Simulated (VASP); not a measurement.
# CuNi (R-3m) in VASP: further runs

Runs on CuNi. Level: PBE. Tasks: single point, relaxation of cell and atoms.

Program: VASP 6.6.1. These are calculated values, not measurements. Logs are shortened: lines on timing, memory, paths and dates and some standing lists are left out, and cuts for length are marked.

**1. Starting point**

The structure is trigonal, space group R-3m (No. 166). Conventional cell: a = 2.510 Å, b = 2.510 Å, c = 12.411 Å, α = 90.00°, β = 90.00°, γ = 120.00°. Cu (site symmetry -3m) has 6 Cu at 2.51 Å and 6 Ni at 2.53 Å as nearest neighbours. Around Ni (site symmetry -3m) lie 6 Ni at 2.51 Å and 6 Cu at 2.53 Å.

The cell comes from a database or a generator and needn't be the stable form of this composition.

**2. Single point, PBE**

INCAR

```
ALGO = Normal ; EDIFF = 1E-7
ENCUT = 520 ; GGA = PE
ISIF = 2 ; ISMEAR = 0
LASPH = T ; LCHARG = F
LREAL = F ; LWAVE = F
NBANDS = 18 ; NELM = 100
PREC = Accurate ; SIGMA = 0.1
```

KPOINTS

```
k-points
0
Gamma
  9 9 9
```

POSCAR

```
CuNi
1.0
    1.2547852398      0.7244505959      4.1370654832
   -1.2547852398      0.7244505959      4.1370654832
    0.0000000000     -1.4489011919      4.1370654832
Cu Ni
1 1
Direct
    0.0000000000      0.0000000000      0.0000000000
    0.5000000000      0.5000000000      0.5000000000
```

Potentials or basis: VASP PAW PBE potentials, release 64 (Cu, Ni).

Started as:

```
$ cat potpaw_PBE.64/Cu/POTCAR potpaw_PBE.64/Ni/POTCAR > POTCAR
$ mpirun -np 1 vasp_std > vasp.out
```

OUTCAR:

```text
EDIFF = 1E-7
   ENCUT = 520
   GGA = PE
   ISIF = 2
   ISMEAR = 0
   LASPH = T
   LREAL = F
   NELM = 100
   PREC = Accurate

 ion  position               nearest neighbor table
   1  0.000  0.000  0.000-   2 2.53   2 2.53   2 2.53   2 2.53   2 2.53   2 2.53
   2  0.500  0.500  0.500-   1 2.53   1 2.53   1 2.53   1 2.53   1 2.53   1 2.53

  LATTYP: Found a trigonal (rhomboedric) cell.
 ALAT       =     4.3834490389
 COS(alpha) =     0.8361158796

  Lattice vectors:

 A1 = (   1.2547852398,   0.7244505959,   4.1370654832)
 A2 = (  -1.2547852398,   0.7244505959,   4.1370654832)
 A3 = (   0.0000000000,  -1.4489011919,   4.1370654832)

Analysis of symmetry for initial positions (statically):
=====================================================================
 Subroutine PRICEL returns:
 Original cell was already a primitive cell.

 Routine SETGRP: Setting up the symmetry group for a
 trigonal (rhombohedral) supercell.

 Subroutine GETGRP returns: Found 12 space group operations
 (whereof 12 operations were pure point group operations)
 out of a pool of 12 trial point group operations.

The static configuration has the point symmetry D_3d.

Analysis of symmetry for dynamics (positions and initial velocities):
=====================================================================
 Subroutine PRICEL returns:
 Original cell was already a primitive cell.

 Routine SETGRP: Setting up the symmetry group for a
 trigonal (rhombohedral) supercell.

 Subroutine GETGRP returns: Found 12 space group operations
 (whereof 12 operations were pure point group operations)
 out of a pool of 12 trial point group operations.

The dynamic configuration has the point symmetry D_3d.

 Subroutine INISYM returns: Found 12 space group operations
 (whereof 12 operations are pure point group operations),
 and found     1 'primitive' translations

----------------------------------------------------------------------------------------

                                     Primitive cell

  volume of cell :      22.5643

  direct lattice vectors                    reciprocal lattice vectors
     1.254785240  0.724450596  4.137065483     0.398474563  0.230059396  0.080572409
    -1.254785240  0.724450596  4.137065483    -0.398474563  0.230059396  0.080572409
     0.000000000 -1.448901192  4.137065483     0.000000000 -0.460118792  0.080572409

  length of vectors
     4.383449039  4.383449039  4.383449039     0.467120130  0.467120130  0.467120130

  position of ions in fractional coordinates (direct lattice)
     0.000000000  0.000000000  0.000000000
     0.500000000  0.500000000  0.500000000

  ion indices of the primitive-cell ions
   primitive index   ion index
                 1           1
                 2           2

----------------------------------------------------------------------------------------

 KPOINTS: k-points

Automatic generation of k-mesh.
 Grid dimensions read from file:
 generate k-points for:    9    9    9

 Generating k-lattice:

  Cartesian coordinates                     Fractional coordinates (reciprocal lattice)
     0.044274951  0.025562155  0.008952490     0.111111111  0.000000000  0.000000000
    -0.044274951  0.025562155  0.008952490     0.000000000  0.111111111  0.000000000
     0.000000000 -0.051124310  0.008952490     0.000000000  0.000000000  0.111111111

  Length of vectors
     0.051902237  0.051902237  0.051902237

  Shift w.r.t. Gamma in fractional coordinates (k-lattice)
     0.000000000  0.000000000  0.000000000

 Subroutine IBZKPT returns following result:
 ===========================================

 Found     85 irreducible k-points:

 Following reciprocal coordinates:
            Coordinates               Weight
  0.000000  0.000000  0.000000      1.000000
  0.111111 -0.000000  0.000000      6.000000
  0.222222  0.000000  0.000000      6.000000
  0.333333 -0.000000  0.000000      6.000000
  0.444444  0.000000  0.000000      6.000000
  0.111111  0.111111  0.000000      6.000000
[... 16 lines left out ...]
 -0.333333  0.333333  0.000000      6.000000
  0.444444  0.444444  0.000000      6.000000
 [... further k-points ...]
   k-points           NKPTS =     85   k-points in BZ     NKDIM =     85   number of bands    NBANDS=     18
   number of dos      NEDOS =    301   number of ions     NIONS =      2
   total plane-waves  NPLWV =  46656
   dimension x,y,z NGX =    36 NGY =   36 NGZ =   36
   dimension x,y,z NGXF=    72 NGYF=   72 NGZF=   72
   ions per type =               1   1
   NGX,Y,Z   is equivalent  to a cutoff of  13.65, 13.65, 13.65 a.u.
   NGXF,Y,Z  is equivalent  to a cutoff of  27.31, 27.31, 27.31 a.u.
 SYSTEM =  unknown system
   PREC   = accura    normal or accurate (medium, high low for compatibility)
   ISTART =      0    job   : 0-new  1-cont  2-samecut
   ICHARG =      2    charge: 1-file 2-atom 10-const
   ISPIN  =      1    spin polarized calculation?
   LNONCOLLINEAR =      F non collinear calculations
   LSORBIT =      F    spin-orbit coupling
   LASPH  =      T    aspherical Exc in radial PAW
   ENCUT  =  520.0 eV  38.22 Ry    6.18 a.u.   8.15  8.15  8.15*2*pi/ulx,y,z
   NELM   =    100;   NELMIN=  2; NELMDL= -5     # of ELM steps
   EDIFF  = 0.1E-06   stopping-criterion for ELM
   LREAL  =      F    real-space projection
   EDIFFG = 0.1E-05   stopping-criterion for IOM
   NSW    =      0    number of steps for IOM
   IBRION =     -1    ionic relax: 0-MD 1-quasi-New 2-CG
   NFREE  =      0    steps in history (QN), initial steepest desc. (CG)
   ISIF   =      2    stress and relaxation
   ISYM   =      2    0-nonsym 1-usesym 2-fastsym
   POTIM  = 0.5000    time-step for ionic-motion
   TEBEG  =    0.0;   TEEND  =   0.0 temperature during run
   PSTRESS=    0.0 pullay stress
   NELECT =      21.0000    total number of electrons
   NUPDOWN=      -1.0000    fix difference up-down
   EMIN   =  10.00;   EMAX   =-10.00  energy-range for DOS
   EFERMI =   0.00;   METHOD = LEGACY
   ISMEAR =     0;   SIGMA  =   0.10  broadening in eV -4-tet -1-fermi 0-gaus
   EFERMI_NEDOS =   21; number of points for ismear=-14 and -15
   IALGO  =     38    algorithm
   IMIX   =      4    mixing-type and parameters
     AMIX     =   0.40;   BMIX     =  1.00
     AMIX_MAG =   1.60;   BMIX_MAG =  1.00
  volume/ion in A,a.u.               =      11.28        76.14
  Fermi-wavevector in a.u.,A,eV,Ry     =   1.598358  3.020458 34.759450  2.554747
  Thomas-Fermi vector in A             =   2.695820
   LORBIT       =      0    0 simple, 1 ext, 2 COOP (PROOUT), +10 PAW based schemes
   GGA     = PE    functional components
   LHFCALC =     F    Hartree Fock is set to
   AEXX    =    0.0000 exact exchange contribution
   IVDW    =     0    specifies the selected vdW correction
   LEPSILON=     F    determine dielectric tensor
   LRPA    =     F    only Hartree local field effects (RPA)
 non-spin polarized calculation
 Gauss-broadening in eV      SIGMA  =   0.10
  energy-cutoff  :      520.00
  volume of cell :       22.56
 maximum number of plane-waves:       624
 NGX is ok and might be reduce to    36
   NGX = 17   NGY = 17   NGZ = 17

 number of electron      21.0000004 magnetization

 Free energy of the ion-electron system (eV)
  ---------------------------------------------------
  ext. energy  EPLUGINS =         0.00000000
  ---------------------------------------------------
  free energy    TOTEN  =        -9.19167890 eV

  energy without entropy =       -9.18644448  energy(sigma->0) =       -9.18906169

 E-fermi :   8.2711     XC(G=0): -13.0097

 val. band max:        8.2280887961   @ k =  -0.3333  -0.3333   0.1111
 cond. band min:       8.2949220850   @ k =  -0.4444  -0.4444   0.2222
 fundamental gap:      0.0668332889
 Fermi energy:         8.2711406648

 k-point     1 :       0.0000    0.0000    0.0000
  band No.  band energies     occupation
      1      -0.7398      2.00000
      2       3.5965      2.00000
      3       5.4874      2.00000
      4       5.4874      2.00000
      5       6.0569      2.00000
      6       6.0569      2.00000
[... 10 lines left out ...]
     17      32.1082      0.00000
     18      34.7933      0.00000

 k-point     2 :       0.1111   -0.0000    0.0000
  band No.  band energies     occupation
      1      -0.3114      2.00000
      2       3.8388      2.00000
      3       5.3743      2.00000
      4       5.6311      2.00000
      5       5.7597      2.00000
      6       6.0883      2.00000
[... 10 lines left out ...]
     17      30.7344      0.00000
     18      32.3265      0.00000

 k-point     3 :       0.2222    0.0000    0.0000
  band No.  band energies     occupation
      1       0.9109      2.00000
      2       4.3821      2.00000
      3       5.0988      2.00000
      4       5.2612      2.00000
      5       5.9961      2.00000
      6       6.0471      2.00000
[... 10 lines left out ...]
     17      29.9858      0.00000
     18      30.0606      0.00000

 k-point     4 :       0.3333   -0.0000    0.0000
  band No.  band energies     occupation
      1       2.6306      2.00000
      2       4.5433      2.00000
      3       4.7747      2.00000
      4       5.4050      2.00000
      5       5.6674      2.00000
      6       6.1084      2.00000
[... 10 lines left out ...]
     17      27.7402      0.00000
     18      28.2195      0.00000

 k-point     5 :       0.4444    0.0000    0.0000
  band No.  band energies     occupation
      1       3.8347      2.00000
      2       4.5450      2.00000
      3       4.6781      2.00000
      4       5.4262      2.00000
      5       5.5640      2.00000
      6       6.1039      2.00000
[... 10 lines left out ...]
     17      25.5560      0.00000
     18      26.3253      0.00000

 k-point     6 :       0.1111    0.1111    0.0000
  band No.  band energies     occupation
      1      -0.2743      2.00000
      2       3.8173      2.00000
      3       5.3765      2.00000
      4       5.6346      2.00000
      5       5.7472      2.00000
      6       6.0799      2.00000
[... 10 lines left out ...]
     17      30.6366      0.00000
     18      32.5670      0.00000

 k-point     7 :       0.2222    0.1111    0.0000
  band No.  band energies     occupation
      1       0.5863      2.00000
      2       4.2112      2.00000
      3       5.1620      2.00000
      4       5.3232      2.00000
      5       5.9123      2.00000
      6       6.0828      2.00000
[... 10 lines left out ...]
     17      29.0014      0.00000
     18      32.7186      0.00000

 k-point     8 :       0.3333    0.1111    0.0000
  band No.  band energies     occupation
      1       2.1089      2.00000
      2       4.6623      2.00000
      3       4.8724      2.00000
      4       5.1160      2.00000
      5       5.7525      2.00000
      6       5.9316      2.00000
[... 10 lines left out ...]
     17      24.9113      0.00000
     18      30.4277      0.00000
[... 229 lines left out ...]
     17      21.7575      0.00000
     18      31.7864      0.00000

 k-point    20 :       0.3333    0.3333    0.0000
  band No.  band energies     occupation
      1       2.7182      2.00000
      2       4.0729      2.00000
      3       4.5643      2.00000
      4       5.6784      2.00000
      5       5.8898      2.00000
      6       6.1600      2.00000
[... 10 lines left out ...]
     17      28.8258      0.00000
     18      30.8716      0.00000

 k-point    21 :       0.4444    0.3333    0.0000
  band No.  band energies     occupation
      1       3.4954      2.00000
      2       4.0534      2.00000
      3       4.5380      2.00000
      4       5.7034      2.00000
      5       5.7992      2.00000
      6       6.1921      2.00000
[... 10 lines left out ...]
     17      27.8381      0.00000
     18      30.1476      0.00000

 k-point    22 :      -0.4444    0.3333    0.0000
  band No.  band energies     occupation
      1       4.1972      2.00000
      2       4.3343      2.00000
      3       4.6946      2.00000
      4       5.2710      2.00000
      5       5.5404      2.00000
      6       6.4610      2.00000
[... 10 lines left out ...]
     17      24.2501      0.00000
     18      25.7213      0.00000

 k-point    23 :      -0.3333    0.3333    0.0000
  band No.  band energies     occupation
      1       4.6581      2.00000
      2       4.8174      2.00000
      3       4.8198      2.00000
      4       4.9372      2.00000
      5       5.1811      2.00000
      6       6.2153      2.00000
[... 10 lines left out ...]
     17      21.6528      0.00000
     18      26.1671      0.00000

 k-point    24 :       0.4444    0.4444    0.0000
  band No.  band energies     occupation
      1       3.5070      2.00000
      2       3.8092      2.00000
      3       4.3863      2.00000
      4       5.7928      2.00000
      5       6.0076      2.00000
      6       6.8932      2.00000
[... 10 lines left out ...]
     17      27.7540      0.00000
     18      30.1907      0.00000

 [... further k-points ...]

------------------------ aborting loop because EDIFF is reached ----------------------------------------

  FORCE on cell =-STRESS in cart. coord.  units (eV):
  Direction    XX          YY          ZZ          XY          YZ          ZX
  --------------------------------------------------------------------------------------
  -------------------------------------------------------------------------------------
  Total        0.0758192      0.0758192      0.0814235     -0.0000000     -0.0000000      0.0000000
  in kB        5.3835407      5.3835407      5.7814710     -0.0000000     -0.0000000      0.0000000
  external PRESSURE =       5.5161841 kB  Pullay stress =       0.0000000 kB

 VOLUME and BASIS-vectors are now :
 -----------------------------------------------------------------------------
  energy-cutoff  :      520.00
  volume of cell :       22.56
      direct lattice vectors                 reciprocal lattice vectors
     1.254785240  0.724450596  4.137065483     0.398474563  0.230059396  0.080572409
    -1.254785240  0.724450596  4.137065483    -0.398474563  0.230059396  0.080572409
     0.000000000 -1.448901192  4.137065483     0.000000000 -0.460118792  0.080572409

 POSITION                                       TOTAL-FORCE (eV/Angst)
 -----------------------------------------------------------------------------------
      0.00000      0.00000      0.00000         0.000000      0.000000      0.000000
      0.00000     -0.00000      6.20560         0.000000      0.000000      0.000000
 -----------------------------------------------------------------------------------
    total drift:                                0.000000     -0.000000      0.000000

  FREE ENERGIE OF THE ION-ELECTRON SYSTEM (eV)
  ---------------------------------------------------
  free  energy   TOTEN  =        -9.1916789016 eV

  energy  without entropy=       -9.1864444839  energy(sigma->0) =       -9.18906169
```

Run time: 94 s. Hardware: 1 thread of Intel Xeon Platinum 8259CL at 2.50GHz (Skylake/Cascade Lake), shared host; peak memory 0.22 GiB.

What came out:

- Free energy: -9.1917 eV
- Pressure: 0.6 GPa
- Band gap on the k mesh: none (metal or under the smearing width)

Spin polarisation is off, so any magnetic state and its effect on volume and gap are missing.

(Continued in part 2 of 2.)
